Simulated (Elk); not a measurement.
## Convergence of InPd

```
In Pd
1.0
     3.27188    0.00000    0.00000
     0.00000    3.27188    0.00000
     0.00000    0.00000    3.27188
In Pd
1 1
Direct
  0.00000 0.00000 0.00000
  0.50000 0.50000 0.50000
```

Atom numbers follow the list: In1, Pd2.

The cell is the one relaxed in the Materials Project (mp-21215), not relaxed further here; entries there can be hypothetical.

Spin polarisation is left out, and whether a magnetic state lies lower isn't shown here.

No spin–orbit coupling, which matters for the heavy atoms here.

Sphere radii of the base run: In 2.47, Pd 2.47 bohr.

The calculation used DFT, PBE, all-electron APW+lo, Dirac cores, scalar-relativistic bands (Elk 11.2.3 with local patches).

Settings: a Γ-centred 9×9×9 k mesh, Fermi–Dirac smearing of 0.0272 eV, R·Kmax = 8 on the mean sphere radius, lmax = 10, no spin polarisation; no run of a second program bears this one out, and levels, gaps and moments can depend on Elk's basis and start. One setting is then changed at a time.

The energy still moves near the base value, so the base itself isn't converged in absolute energy; differences converge sooner.

```csv
rgkmax,free energy less the base's (meV/atom),In1 1s below the Fermi level (eV),charge in the sphere of In1 (e),loops,basis size at Γ
8.0 (base),0.0,27733.41,47.109,19,182
4,11495,27730.89,47.104,19,54
7,284,27733.37,47.100,17,116
5.5,2451,27733.00,47.054,17,68
```

Run times: 4 timed runs behind this (inputs of 2 atoms) took 17 to 36 s of wall time each, on one thread (processor not recorded). Launch command of the longest: `OMP_NUM_THREADS=1 elk`.
